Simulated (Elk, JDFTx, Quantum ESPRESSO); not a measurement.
# One calculation of HgTe, 4 ways

```
Hg Te
1.0
     0.00000    3.21450    3.21450
     3.21450    0.00000    3.21450
     3.21450    3.21450    0.00000
Hg Te
1 1
Cartesian
  0.0000 0.0000 0.0000
  4.8217 4.8217 4.8217
```

Alike in all runs: task equation of state; functional LDA; k mesh 7 × 7 × 7; occupations fermi-dirac, width 0.05 eV; no spin polarisation; no spin-orbit coupling. LDA stands for any of its common fits.

| program and potentials | plane-wave cutoff (eV) | notes | equilibrium volume (Å³/atom) | bulk modulus (GPa) |
| --- | --- | --- | --- | --- |
| Elk, all-electron APW+lo, large basis | - | - | 33.36 | 47.3 |
| Quantum ESPRESSO, GBRV 1.5 LDA | 612 | - | 33.66 | 47.8 |
| Quantum ESPRESSO, PseudoDojo 0.4.1 SR LDA standard | 1088 | - | 33.36 | 47.5 |
| JDFTx, PseudoDojo-SR-LDA-0.4.1-standard | 1088 | - | 33.36 | 47.5 |

The equilibrium volume spans 33.36 (Quantum ESPRESSO, PseudoDojo 0.4.1 SR LDA standard) to 33.66 Å³/atom (Quantum ESPRESSO, GBRV 1.5 LDA), with all-electron results at 33.36. The bulk modulus spans 47.3 (Elk, all-electron APW+lo, large basis) to 47.8 GPa (Quantum ESPRESSO, GBRV 1.5 LDA), with all-electron results at 47.3.

The functional is the same throughout but for its coding, so the spread measures potentials, basis and numerics; runs on potential files found faulty are left out.

The two plane-wave codes give identical results with the same PseudoDojo potentials, and these reproduce the all-electron volume of 33.36 Å³/atom, so the choice of code hardly matters here. GBRV stands apart at 33.66 Å³/atom. It also gives the highest bulk modulus, 47.8 GPa, although a lattice expanded along a single energy curve would normally soften. The potential therefore seems to change the shape of the binding curve as well as shift its minimum. A probable source is the treatment of the Hg semicore and 5d shells: the filled 5d states lie shallow enough to hybridise with Te 5p and to add closed-shell repulsion under compression. The data cannot, however, separate an Hg error from a Te one.

The larger GBRV volume should not be read as a cure for the usual LDA overbinding, since it departs from the all-electron solution of the same functional. Nor does agreement on the equation of state validate the inverted band ordering of HgTe, which depends on the relativistically lowered Hg 6s level and is a much more sensitive test.

Wall-clock times with 2 atoms in the input, where recorded: LDA equation of state in Quantum ESPRESSO (2 runs), 59 s to 6.2 min each on one thread. They ran on various AMD EPYC, Arm Neoverse and Intel Xeon processors. Each time covers all that its run computed. The hosts were shared with other jobs. The version of Quantum ESPRESSO was 7.5.
